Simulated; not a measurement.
## TiFe: the effect of fixed moment

Crystal: TiFe.

```
Fe Ti
1.0
     2.97600    0.00000    0.00000
     0.00000    2.97600    0.00000
     0.00000    0.00000    2.97600
Fe Ti
1 1
Cartesian
  0.0000 0.0000 0.0000
  1.4880 1.4880 1.4880
```

Alike in all runs:

* Program: an electronic-structure code
* Task: single point
* Functional: PBEsol
* Potentials or basis: built-in PAW
* Cutoff: 420 eV (not typed: the program's choice for these potentials)
* k mesh: 8 × 8 × 8
* Occupations: fermi-dirac, width 0.05 eV

Task: One run gave: energy over the lowest run 4292.8 meV/atom; pressure 68.8 GPa. Which fixed moment did it use?
A. 8
B. 4
C. 2
D. 6
E. 0

Result: A.

```csv
fixed moment,spin,starting moments,energy over the lowest run (meV/atom),pressure (GPa)
0,"collinear spin, program default start",-,0.0,-11.4
1,"collinear spin, ferromagnetic start","[0.75, 0.25] μB",123.0,-5.0
2,"collinear spin, ferromagnetic start","[1.5, 0.5] μB",352.1,2.8
3,"collinear spin, ferromagnetic start","[2.25, 0.75] μB",645.8,9.7
4,"collinear spin, ferromagnetic start","[3.0, 1.0] μB",1000.4,18.4
5,"collinear spin, ferromagnetic start","[3.75, 1.25] μB",1479.5,27.9
6,"collinear spin, ferromagnetic start","[4.5, 1.5] μB",2138.7,39.6
8,"collinear spin, ferromagnetic start","[6.0, 2.0] μB",4292.8,68.8
```

Caveats: the total moment is fixed, so each spin has its own Fermi level; the PAW data sets come from PBE, with cores solved anew for the run's functional, which leaves a small shift of forces and pressure; the thresholds are loose for stress; the pressure on the cell as given is tens of GPa (some runs); the starting moments weren't kept (some runs).

Cost: 8 timed runs behind this (PBEsol single point; inputs of 2 atoms) took 1.1 to 1.9 s of wall time each (median 1.3 s), on 2 threads of Arm Neoverse V2. Launch command: `dft run input.yaml --threads 2 --pin off --max-ram 5632MiB --backend cpu --events-out ev --progress --plain --runs-dir out`. The hosts were shared, and the program was a development build.
